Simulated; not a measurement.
Rb3Sb (Fm-3m) from a database structure, relaxed with r2SCAN in a PAW code. The symmetry is Fm-3m (No. 225, cubic); conventional cell a = 8.836 Å, 43.11 Å³ an atom. Around Rb lie 8 Rb at 3.83 Å and 6 Sb at 4.42 Å; around Rb lie 4 Sb at 3.83 Å and 4 Rb at 3.83 Å; around Sb lie 14 Rb at 3.83–4.42 Å.

The axes x, y and z are those of this cell:
```
Rb Sb
1.0
     0.00000    4.41793    4.41793
     4.41793    0.00000    4.41793
     4.41793    4.41793    0.00000
Rb Sb
3 1
Direct
  0.00000 0.00000 0.00000
  0.75000 0.75000 0.75000
  0.25000 0.25000 0.25000
  0.50000 0.50000 0.50000
```

Unstrained: With PBE the valence top lies at X and the conduction bottom at Γ, 0.533 eV higher; the smallest vertical gap, at Γ, is 0.700 eV. The r2SCAN gap is indirect, 1.049 eV (X to Γ), below the direct gap of 1.213 eV at Γ. HSE06 gives an indirect gap of 1.108 eV, from X to Γ; the least direct gap is 1.258 eV at Γ. Meshes: PBE 6×6×6, r2SCAN 6×6×6, HSE06 4×4×4. Strains are changes of length per length, and xy shears are angles. After each strain the atoms were relaxed again with r2SCAN in this cell and within any symmetry left, so distortions that break it or need a larger cell weren't tested; points keep the names that they have in the unstrained zone. The values are computed, spin-unpolarised, and not measurements.

**Question.** One strain changed the r2SCAN stress by xx +0.03, yy +0.03, zz +0.03, xy +0.52 GPa (compression positive) and the gap by -0.044 eV (PBE), -0.047 eV (r2SCAN), -0.045 eV (HSE06). Which kind of strain was it, and roughly how large?

**Answer.** Xy shear, engineering strain (angle) -4.02 %. The pattern of the stress gives the kind; the size needs the stiffness, so it is an estimate.

**Question.** Estimate what isotropic +0.41 % on every length does to the gap.

**Answer.** PBE: the gap goes from 0.533 to 0.500 eV (-0.033 eV). r2SCAN: the gap goes from 1.049 to 1.011 eV (-0.038 eV). HSE06: the gap goes from 1.108 to 1.067 eV (-0.041 eV). The r2SCAN energy rises by 0.2 meV an atom.

**Question.** Estimate what uniaxial -3.34 % along x, other directions held does to the gap.

**Answer.** PBE: the gap goes from 0.533 to 0.605 eV (+0.072 eV). r2SCAN: the gap goes from 1.049 to 1.133 eV (+0.084 eV). HSE06: the gap goes from 1.108 to 1.203 eV (+0.095 eV). The r2SCAN energy rises by 2.8 meV an atom.

**Question.** Estimate what uniaxial +5.41 % along y, other directions held does to the gap.

**Answer.** PBE: the gap goes from 0.533 to 0.341 eV (-0.192 eV). r2SCAN: the gap goes from 1.049 to 0.831 eV (-0.218 eV). HSE06: the gap goes from 1.108 to 0.879 eV (-0.229 eV). The r2SCAN energy rises by 5.2 meV an atom.

No spin-orbit coupling is included; it can move band edges with weight on the heavy atoms by tenths of an eV.

The meshes of the hybrids are coarse, so their gaps aren't converged to the digits shown.

Wall-clock times with 4 atoms in the input: PBE single point (5 runs), 2.4 to 6.2 s each; r2SCAN single point (5 runs), 6.5 to 12 s each; HSE06 single point (5 runs), 86 s to 1.8 min each. They ran on 4 threads of Arm Neoverse V1. Launch command: `dft run input.yaml --threads 4 --pin off --max-ram 4608MiB --backend cpu --events-out ev --progress --plain --runs-dir out`. Each time covers all that its run computed. The hosts were shared, and the program was a development build.
